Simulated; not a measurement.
Ba₂NCl (R-3m) from a database structure, relaxed with r2SCAN. The symmetry is R-3m (No. 166, trigonal); a = 4.103 Å, c = 22.870 Å in the conventional setting, 27.79 Å³ an atom. Ba is surrounded by 3 N at 2.79 Å and 3 Cl at 3.33 Å; N is surrounded by 6 Ba at 2.79 Å; Cl is surrounded by 6 Ba at 3.33 Å.

The axes x, y and z are those of this cell:
```xyz
4
Lattice="2.0516 1.1845 7.6234 -2.0516 1.1845 7.6234 0.0000 -2.3690 7.6234" Properties=species:S:1:pos:R:3 pbc="T T T"
Ba    0.0000    0.0000    5.2840
Ba    0.0000    0.0000   17.5862
N     0.0000    0.0000   11.4351
Cl    0.0000    0.0000    0.0000
```

Unstrained: PBE gives a direct gap of 1.067 eV at F. r2SCAN gives a direct gap of 1.262 eV at F. The HSE06 gap is direct at F: 1.939 eV. Meshes: PBE 8×8×8, r2SCAN 8×8×8, HSE06 6×6×6. Strains are changes of length per length, and xy shears are angles. After each strain the atoms were relaxed again with r2SCAN in this cell and within any symmetry left, so distortions that break it or need a larger cell weren't tested; points keep the names that they have in the unstrained zone. Calculated for a static, non-magnetic cell.

**Question.** Apply uniaxial +5.21 % along z, other directions held. How far does the gap move, against the unstrained cell?

**Answer.** PBE: the gap goes from 1.067 to 1.283 eV (+0.216 eV). r2SCAN: the gap goes from 1.262 to 1.489 eV (+0.227 eV). HSE06: the gap goes from 1.939 to 2.160 eV (+0.221 eV). The r2SCAN energy rises by 17.9 meV an atom.

**Question.** Estimate what uniaxial -3.7 % along x, other directions held does to the gap.

**Answer.** PBE: the gap goes from 1.067 to 0.967 eV (-0.100 eV). r2SCAN: the gap goes from 1.262 to 1.159 eV (-0.103 eV). HSE06: the gap goes from 1.939 to 1.851 eV (-0.088 eV). The r2SCAN energy rises by 8.7 meV an atom.

**Question.** Apply isotropic +5.4 % on every length. How far does the gap move, against the unstrained cell?

**Answer.** PBE: the gap goes from 1.067 to 1.364 eV (+0.297 eV). r2SCAN: the gap goes from 1.262 to 1.576 eV (+0.314 eV). HSE06: the gap goes from 1.939 to 2.198 eV (+0.259 eV); it turns from direct (F) to indirect (F → Γ); least and direct gap lie within 0.04 eV, so its kind isn't settled. The r2SCAN energy rises by 83.6 meV an atom.

**Question.** Apply xy shear, engineering strain (angle) +5.25 %. How far does the gap move, against the unstrained cell?

**Answer.** PBE: the gap goes from 1.067 to 0.953 eV (-0.114 eV). r2SCAN: the gap goes from 1.262 to 1.141 eV (-0.121 eV). HSE06: the gap goes from 1.939 to 1.839 eV (-0.100 eV). The r2SCAN energy rises by 4.4 meV an atom.

The runs are scalar-relativistic, without spin-orbit coupling.

Wall-clock times with 4 atoms in the input: PBE single point (5 runs), 3.1 to 13 s each; r2SCAN single point (5 runs), 8 to 32 s each; HSE06 single point (5 runs), 3.6 to 7.2 min each. They ran on 4 threads of Arm Neoverse V1. Launch command: `dft run input.yaml --threads 4 --pin off --max-ram 4608MiB --backend cpu --events-out ev --progress --plain --runs-dir out`. The times give a sense of scale, and aren't a controlled comparison. The hosts were shared, so the times are rough. The program was a development build.
